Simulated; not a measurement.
**AsHPbO4: ⁷⁵As nuclear quadrupole resonance**

Cell: a Materials Project structure (computed, not necessarily an observed phase).

```cif
data_AsHPbO4
_symmetry_space_group_name_H-M 'Pc'
_symmetry_Int_Tables_number 7
_cell_length_a 4.9887
_cell_length_b 6.8801
_cell_length_c 5.9550
_cell_angle_alpha 90.000
_cell_angle_beta 95.479
_cell_angle_gamma 90.000
loop_
_atom_site_label
_atom_site_type_symbol
_atom_site_symmetry_multiplicity
_atom_site_Wyckoff_symbol
_atom_site_fract_x
_atom_site_fract_y
_atom_site_fract_z
H H 2 a 0.4809 0.5247 0.9885
As As 2 a 0.5065 0.7942 0.7425
Pb Pb 2 a 0.9968 0.1984 0.7554
O7 O 2 a 0.2477 0.9308 0.6123
O8 O 2 a 0.7500 0.9324 0.8938
O11 O 2 a 0.3609 0.6486 0.9431
O12 O 2 a 0.6411 0.6453 0.5524
```

One atom of each set is listed.

Method: Kohn–Sham DFT, PBE, plane waves and PAW, scalar-relativistic, 420 eV cutoff, Γ-centred 5×4×4 k-points, Fermi–Dirac smearing 0.02 eV.

⁷⁵As: I = 3/2, Q = 311.0 mb (year-2017 value). Static lattice, zero field.

Problem. Predict the zero-field ⁷⁵As lines of each site.

Solution. For I = 3/2 there is one line, ν = (|C_Q|/2)(1 + η²/3)^½.

```tsv
site	atoms	V_zz (10²¹ V/m²)	C_Q (MHz)	η	line frequencies (MHz)
As	2	5.41	40.7	0.34	20.7
```

The largest force is 0.4 eV/Å, so the atoms aren't at the calculated equilibrium and relaxing them would move these values.

The run took 24 s of wall time (24 s of CPU time) and 0.78 GiB at its peak, on 1 thread of AMD EPYC 9R45 (Zen 5) (x86_64; 90 cores open to the job, memory cap 2.5 GiB, no GPU), a shared host with a load of 0.5 a core.
